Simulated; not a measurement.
SrLu2O4: ¹⁷⁶Lu nuclear quadrupole resonance

Cell: a computed structure from the Materials Project (it need not be an observed phase), atoms as given.

Space group Fd-3m:1 (No. 227); a = 9.5470 Å.

```
site  Wyckoff  site symmetry       x       y       z
  Sr       8b           -43m  0.0000  0.0000  0.5000
  Lu      16c           .-3m  0.3750  0.3750  0.1250
   O      32e            .3m  0.3935  0.6065  0.1065
```

One atom of each set is listed; the run and its k-mesh use a cell of 14 atoms with edges of 6.75, 6.75, 6.75 Å.

Method: Kohn–Sham DFT, r2SCAN, plane waves and PAW, scalar-relativistic, 500 eV cutoff, Γ-centred 4×4×4 k-points, Fermi–Dirac smearing 0.02 eV.

¹⁷⁶Lu: I = 7, Q = 4970 mb (year-2017 value). Static lattice, zero field.

(1) The simulated lines lie at 22.5, 67.6, 112.6, 157.7, 202.7, 247.8, 292.8 MHz. What are |C_Q|, η and |V_zz| at Lu?

Answers

(1) The lines follow from diagonalising the quadrupole Hamiltonian. Here |C_Q| = 2733 MHz, η = 0.00 and |V_zz| = 22.7 × 10²¹ V/m². The calculation gives V_zz negative; the lines don't show the sign. The site has 6 O at 2.22 Å.

An axis of threefold or higher order runs through Lu, so V_zz lies along it and η is zero.

The largest force is 0.4 eV/Å, so the atoms aren't at the calculated equilibrium and relaxing them would move these values. Without spin–orbit coupling the gradients at and beside Lu can be off by some per cent, at some sites by more.

The run behind this (14 atoms in its input) took 52 s of wall time on one thread of Arm Neoverse V1. Launch command: `dft run input.yaml --threads 1 --pin off --max-ram 2560MiB --backend cpu --events-out ev --progress --plain --runs-dir out`. The host was shared with other jobs. The program was a development build.
